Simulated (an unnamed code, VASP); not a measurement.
## Two plane-wave programs on Tl

The input INCAR:

```
SYSTEM = Tl
PREC = Accurate
ENCUT = 600
EDIFF = 1E-6
ISMEAR = -1
SIGMA = 0.1
LREAL = .FALSE.
LASPH = .TRUE.
NELM = 80
ALGO = Fast
ISIF = 3
LWAVE = .FALSE.
LCHARG = .FALSE.
GGA = B5
ALDAX = 1.0
AGGAX = 1.0
AGGAC = 1.0
ALDAC = 0.0
IBRION = 2
NSW = 80
EDIFFG = -0.01
```

KPOINTS

```
Automatic mesh
0
G
  11 11 6
  0 0 0
```

File POSCAR:

```
Tl
1.0
    3.4380020186      0.0000000000      0.0000000000
   -1.7190010093      2.9773970864      0.0000000000
    0.0000000000      0.0000000000      5.4780000000
Tl
2
Direct
    0.3333333333      0.6666666667      0.2500000000
    0.6666666667      0.3333333333      0.7500000000
```

Input for the unnamed code:

```yaml
crystal:
  lattice:
    - [3.4380020186, 0.0, 0.0]
    - [-1.7190010093, 2.9773970864, 0.0]
    - [0.0, 0.0, 5.478]
  atoms:
    - { symbol: Tl, position: [0.3333333333, 0.6666666667, 0.25] }
    - { symbol: Tl, position: [0.6666666667, 0.3333333333, 0.75] }
hamiltonian:
  xc: blyp
  pseudopotentials:
    kind: paw
    paw:
      Tl: "pseudopotentials/Tl.paw"
basis:
  ecutwfc: 420
  fft_grid_basis: typed
kpoints:
  mp_grid: { grid: [11, 11, 6], shift: [0, 0, 0] }
magnetization:
  spin_polarized: false
scf:
  occupations: { method: fermi_dirac, width: 0.1 }
relax:
  max_steps: 60
  f_tol: 0.01
  cell: {}
```

Alike in both runs: task relaxation of cell and atoms; functional BLYP; k mesh 11 × 11 × 6; occupations fermi-dirac, width 0.1 eV; no spin polarisation.

|  | VASP | unnamed code |
| --- | --- | --- |
| version | VASP 6.6.1 | unnamed code |
| potentials or method | VASP PAW PBE potentials, release 64 (Tl_d) | plane waves (420 eV) with PAW, scalar-relativistic |
| plane-wave cutoff (eV) | 600 | 420 |
| valence electrons in the cell | 26 | 26 |

VASP gave:

```
relaxed volume (Å³/atom)                                     : 35.61
relaxed cell length with the largest relative difference (Å) : 5.771
energy change over the relaxation (meV/atom)                 : -151
```

Task: Estimate the unnamed code's values.

Result: Relaxed volume (Å³/atom): 35.61; relaxed cell length with the largest relative difference (Å): 5.761; energy change over the relaxation (meV/atom): -147.

Caveats: the volume moved by over 15 %; the PAW data sets were made with another functional, which shifts forces and pressure a little (VASP); the volume moved by +27 % from the deposited cell, more than functionals usually miss. BLYP gives volumes clearly too large for solids. Zero-point motion and thermal expansion aren't in these numbers.
